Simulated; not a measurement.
A run of the program is set up as follows.

File input.yaml:

```yaml
crystal:
  lattice:
    - [4.31, 0.0, 0.0]
    - [-2.155, 3.7325694903, 0.0]
    - [0.0, 0.0, 7.09]
  atoms:
    - { symbol: I, position: [0.6666666667, 0.3333333333, 0.885] }
    - { symbol: I, position: [0.3333333333, 0.6666666667, 0.385] }
    - { symbol: Cu, position: [0.6666666667, 0.3333333333, 0.5] }
    - { symbol: Cu, position: [0.3333333333, 0.6666666667, 0.0] }
kpoints:
  mp_grid: { grid: [7, 7, 4] }
scf:
  occupations: { method: fermi_dirac, width: 0.05 }
hamiltonian:
  xc: pbesol
  pseudopotentials: { kind: all_electron, lapw: { basis_error: 0.001 } }
output:
  forces: true
  stress: true
  eigenvalues: true
  populations: true
```

Potentials or basis: all-electron LAPW, scalar-relativistic.

Run with:

```bash
$ dft run input.yaml --threads 2 --pin off --max-ram 8192MiB --backend cpu --events-out ev --progress --plain --runs-dir out
```

(1) What does it give for the pressure?

(2) Estimate the band gap on the k mesh.

Results:

(1) -3.2 GPa.

(2) 0.99 eV, direct.

Caveat: spin-orbit coupling is left out, which moves the levels of the heavy elements.

Time and hardware: the PBEsol single point behind this (4 atoms in its input) took 50 s on 2 threads of Arm Neoverse V1, with a peak memory of 0.44 GiB. The host was shared, so the time is rough. The program was a development build.
